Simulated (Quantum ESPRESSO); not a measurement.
Crystal: K.

```xyz
1
Lattice="0.0000 3.3919 3.3919 3.3919 0.0000 3.3919 3.3919 3.3919 0.0000" Properties=species:S:1:pos:R:3 pbc="T T T"
K     0.0000    0.0000    0.0000
```

This isn't the form of K at room conditions, which is bcc.

* Program: Quantum ESPRESSO 7.5
* Task: single point
* Functional: PBE
* Potentials or basis: SSSP 1.3 efficiency PBE
* Cutoff: 816 eV
* Density cutoff: 6531 eV
* k mesh: 7 × 7 × 7
* Occupations: fermi-dirac, width 0.05 eV
* Spin: no spin polarisation

On this cell: pressure -0.2 GPa; band gap on the k mesh none (metal or under the smearing width).

The same run follows on a disturbed copy (cell strained at random at fixed volume):

```
K
1.0
     0.03724    3.46883    3.28432
     3.35587    0.01206    3.30951
     3.40630    3.54444   -0.03837
K
1
Cartesian
  0.0197 -0.0036 -0.0017
```

Task: What changes?

Result: The energy (extrapolated to zero smearing) moves by +2.0 meV/atom; pressure -0.2 GPa; band gap on the k mesh none (metal or under the smearing width).

Stress tensor (GPa, compression positive):
```
-0.16 -0.07  0.02
-0.07 -0.29  0.06
 0.02  0.06 -0.14
```

Cost: of two timed runs behind this (PBE single point), the shorter took 37 s of wall time and the longer 2.9 min, on one thread of Arm Neoverse V1. Launch command: `OMP_NUM_THREADS=1 pw.x -in pw.in > pw.out`. The hosts were shared with other jobs.
